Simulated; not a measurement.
# TlI: from pressures at one cell to lattice constants

```xyz
2
Lattice="4.2382 0.0000 0.0000 0.0000 4.2382 0.0000 0.0000 0.0000 4.2382" Properties=species:S:1:pos:R:3 pbc="T T T"
Tl    0.0000    0.0000    0.0000
I     2.1191    2.1191    2.1191
```

The cell is the one relaxed in the Materials Project (mp-23197), not relaxed further here; entries there can be hypothetical.

No spin–orbit coupling, which matters for the heavy atoms here.

All-electron LAPW, scalar-relativistic.

The runs use a Γ-centred 6×6×6 k mesh, Fermi–Dirac smearing of 0.01 eV, basis error target 0.5 meV/atom, no spin polarisation.

With PBE, a Birch–Murnaghan fit over five volumes gives V0 = 39.37 Å³/atom, B0 = 16.5 GPa and B0′ = 5.17. At the listed cell (38.06 Å³/atom) the functionals give these pressures:

| functional | P (GPa) |
| --- | --- |
| PBE | 0.61 |
| LDA | -2.56 |
| PBEsol | -1.37 |
| r²SCAN | 0.10 |

Question: Taking the stiffness at this cell, B = B0 + B0′P = 19.7 GPa, to hold for all functionals, estimate each one's zero-pressure volume for this shape.

Answer: Murnaghan's form from the cell, V0 = V (1 − B0′P/B)^(−1/B0′), gives PBEsol 35.87, r²SCAN 38.26 Å³/atom, against 39.37 for PBE; in length, PBEsol -3.1 %, r²SCAN -0.9 % from PBE. Each functional's own stiffness differs, by 20 to 30 % at times, and the shifts of volume are uncertain by as much. LDA lies too far from zero pressure for this estimate.

Question: A second PBEsol run at V/V(cell) = 1.04 gives -1.91 GPa. Use both PBEsol points to improve its estimate.

Answer: The mean modulus over that step is −ΔP/Δln V = 14 GPa. A Murnaghan curve with the same B0′ through both points has B0 = 22 GPa and V0 = 35.34 Å³/atom, which replaces the first estimate of 35.87.

Question: A second r²SCAN run at V/V(cell) = 1.04 gives -0.63 GPa. Use both r²SCAN points to improve its estimate.

Answer: The mean modulus over that step is −ΔP/Δln V = 19 GPa. A Murnaghan curve with the same B0′ through both points has B0 = 20 GPa and V0 = 38.25 Å³/atom, which confirms the first estimate of 38.26.

Run times: 10 timed runs behind this (inputs of 2 atoms) took 5.8 to 13 s of wall time each (median 7.9 s), on one thread (processor not recorded). The program was a development build.
